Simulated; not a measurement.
This script for a cleavage or sliding curve of MoSe2, space group R3m with the Python package of the program (0.2.0) holds a mistake.

`cleave_mose2.py`
```python
# -*- coding: utf-8 -*-
"""Cleavage curve of MoSe2."""

import dft as az
import numpy as np

VECTORS = np.array([
    [1.646, 0.950319, 6.464],
    [-1.646, 0.950319, 6.464],
    [0.0, -1.900637, 6.464],
])
SITES = [
    ("Mo", (0.3333, 0.3333, 0.3333)),
    ("Se", (0.749633, 0.749633, 0.749633)),
    ("Se", (0.5833, 0.5833, 0.5833)),
]


def on_lattice(cell):
    crystal = az.Crystal(lattice=az.Lattice.of(cell))
    for symbol, position in SITES:
        crystal = crystal.atom(symbol, position)
    return crystal

block = on_lattice(VECTORS).supercell(1, 1, 2).resolved()
cell0 = np.array(block.lattice.vectors)
xyz = np.array([site.position for site in block.sites]) @ cell0
normal = np.cross(cell0[0], cell0[1])
area = np.linalg.norm(normal)
normal *= np.sign(normal @ cell0[2]) / area
# the atoms stay where they are; only the third vector changes
energies = []
for amount in [0, 0.25, 0.5, 1.0, 2.0, 3.0]:
    cell = cell0.copy()
    cell[2] += amount * normal
    moved = az.Crystal(lattice=az.Lattice.of(cell))
    for site, fraction in zip(block.sites, xyz @ np.linalg.inv(cell)):
        moved = moved.atom(site.symbol, fraction)
    model = (
        moved.calculation()
        .functional("PBEsol")
        .basis(30)
        .occupations(az.OccupationsMethod.COLD)
        .scf(max_iterations=95)
        .kpoints(6, 6, 3)
    )
    energies.append(model.run(threads=1).report["free_energy_ev"])
    print(f"gap {amount:4.2f} A: {(energies[-1] - energies[0]) / area * 16.02177:8.4f} J/m^2")
```

Output of `python cleave_mose2.py`:
```text
Traceback (most recent call last):
  File "cleave_mose2.py", line 47, in <module>
    energies.append(model.run(threads=1).report["free_energy_ev"])
                    ~~~~~~~~~^^^^^^^^^^^
  ...
dft.RefusalError: inconsistent input (basis.ecutwfc, kpoints): the smallest per-k basis holds n_pw = 37 plane waves (k-point 20, counted from 0 among those solved) but the deck needs at least 47 band(s) per channel, and no run solves more bands than the smallest per-k basis has plane waves; raise basis.ecutwfc until the smallest per-k basis, which caps the automatic band count, holds at least 47 plane waves
```
(Library frames cut from the traceback.)

Why does it end like this?

The fault: a cutoff meant in rydberg is read as eV, so the basis is far too small. Mended:

```diff
--- before
+++ after
@@ -41,3 +41,3 @@
         .functional("PBEsol")
-        .basis(30)
+        .basis(34 * az.Ry)
         .occupations(az.OccupationsMethod.COLD)
```

After the fix:

```console
$ python cleave_mose2.py
gap 0.00 A:   0.0000 J/m^2
gap 0.25 A:   0.2297 J/m^2
gap 0.50 A:   0.7406 J/m^2
gap 1.00 A:   1.8255 J/m^2
gap 2.00 A:   2.9327 J/m^2
gap 3.00 A:   3.1751 J/m^2
```

The structure is a deposited one; some such entries were measured under pressure or heat, so a shift against it needn't be the functional's error alone. Gaps and levels are Kohn-Sham values on a finite set of k-points, without spin-orbit coupling. The atoms are held rigidly, so these energies lie above those of relaxed faces or faults. Hardware and time: 110 s on 1 thread of Intel(R) Xeon(R) 6975P-C (Granite Rapids), with other jobs on the host, peak memory 0.65 GiB.

(A comment or docstring line of the script was reworded after the run, the code is as it ran; lines on the test bed's own set-up are left out of the output.)
